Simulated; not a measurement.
Before relaxation, CO put at a top Ru site (Ru, Fm-3m (No. 225), (1 0 0) face):

```xyz
6
Lattice="2.6650 0.0000 0.0000 0.0000 2.6650 0.0000 0.0000 0.0000 25.8033" Properties=species:S:1:pos:R:3 pbc="T T T"
Ru    1.3325    1.3325    8.5000
Ru    0.0000    0.0000   10.3844
Ru    1.3325    1.3325   12.3112
Ru    0.0000    0.0000   14.0714
C     0.0000    0.0000   16.3514
O     0.0000    0.0000   17.5014
```

These are results of DFT PBEsol, scalar-relativistic, plane waves, PAW, not measurements. Cutoff 420 eV; k points 11×11×1 on the computed 6-atom cell (Γ-centred); Gaussian smearing, width 0.10 eV; no spin polarisation. A dipole correction removes the field between periodic images along c.

Atoms 1, 2 (counted from 1) are held. The cell is fixed. Force threshold 0.03 eV/Å.

| step | E − E_final (eV) | largest force (eV/Å) |
| --- | --- | --- |
| 1 | 0.776 | 2.539 |
| 2 | 0.043 | 1.077 |
| 3 | 0.016 | 0.690 |
| 4 | 0.007 | 1.186 |
| 5 | 0.000 | 0.025 |
| 6 | 0.000 | 0.022 |

(1) What is the final structure?

The end is the local minimum or symmetric point that this start leads to. The slab is only 5.7 Å thick, so the energy isn't converged with thickness.

## Answers

(1)
```yaml
crystal:
  lattice:
    - [2.66498, 0.00000, 0.00000]
    - [0.00000, 2.66498, 0.00000]
    - [0.00000, 0.00000, 25.80327]
  atoms:
    - { symbol: Ru, position: [0.50000, 0.50000, 0.32942] }
    - { symbol: Ru, position: [0.00000, 0.00000, 0.40245] }
    - { symbol: Ru, position: [0.50000, 0.50000, 0.47933] }
    - { symbol: Ru, position: [0.00000, 0.00000, 0.54728] }
    - { symbol: C, position: [0.00000, 0.00000, 0.62071] }
    - { symbol: O, position: [0.00000, 0.00000, 0.66533] }
```

The reference crystal is the fcc form of Ru, which isn't its usual structure.

Wall times: PBEsol cell relaxation, 11 s; PBEsol relaxation (2 runs, 4 to 6 atoms), 47 s to 1.8 min each. They ran on one thread (processor not recorded). The times give a sense of scale, and aren't a controlled comparison. The program was a development build.
